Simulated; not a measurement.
**Two inputs for Na₃PaF₈**

Cell: an entry of the Crystallography Open Database (COD).

Space group I4/mmm (No. 139); a = 5.4930, c = 10.9700 Å.

| site | Wyckoff | site symmetry | x | y | z |
| --- | --- | --- | --- | --- | --- |
| Na1 | 4d | -4m2 | 0.0000 | 0.5000 | 0.2500 |
| Na3 | 2b | 4/mmm | 0.0000 | 0.0000 | 0.5000 |
| Pa | 2a | 4/mmm | 0.0000 | 0.0000 | 0.0000 |
| F | 16m | ..m | 0.2363 | 0.2363 | 0.1126 |

One atom of each set is listed; the run and its k-mesh use a cell of 12 atoms with edges of 6.72, 6.72, 6.72 Å.

Reference run. All values are calculated (DFT, PBE, plane waves and PAW, scalar-relativistic, 420 eV cutoff, Γ-centred 5×5×5 k-points, Fermi–Dirac smearing 0.02 eV), not measured.

Q: The input is changed as follows: `scf.occupations.method`: fermi_dirac → gaussian; `scf.occupations.width`: 0.02 → 0.005; `scf.algorithm`: not typed → density_mixing. What happens to V_zz (10²¹ V/m²) and η?

A: 

```csv
site,V_zz reference,η reference,V_zz changed,η changed
Na1,-0.22,0.00,-0.22,0.00
Na3,0.39,0.00,0.39,0.00
Pa,16.60,0.00,16.60,0.00
F,4.63,0.07,4.63,0.07
```

All printed values agree. The gap of 4.3 eV is far wider than the smearing, so the levels stay full or empty whatever the smearing's form; with a small gap this would fail. SCF iterations: 6 and 7.

On the reference run: The largest force is 0.5 eV/Å, so the atoms aren't at the calculated equilibrium and relaxing them would move these values. Spin–orbit coupling is left out, which shifts gradients on Pa by tens of per cent.

Run times: of two timed runs behind this (inputs of 12 atoms), the shorter took 7.4 s of wall time and the longer 8 s, on one thread of Intel Xeon 6975P-C (Granite Rapids). Launch command: `dft run input.yaml --threads 1 --pin off --max-ram 3072MiB --backend cpu --events-out ev --progress --plain --runs-dir out`. The hosts were shared with other jobs. The program was a development build.
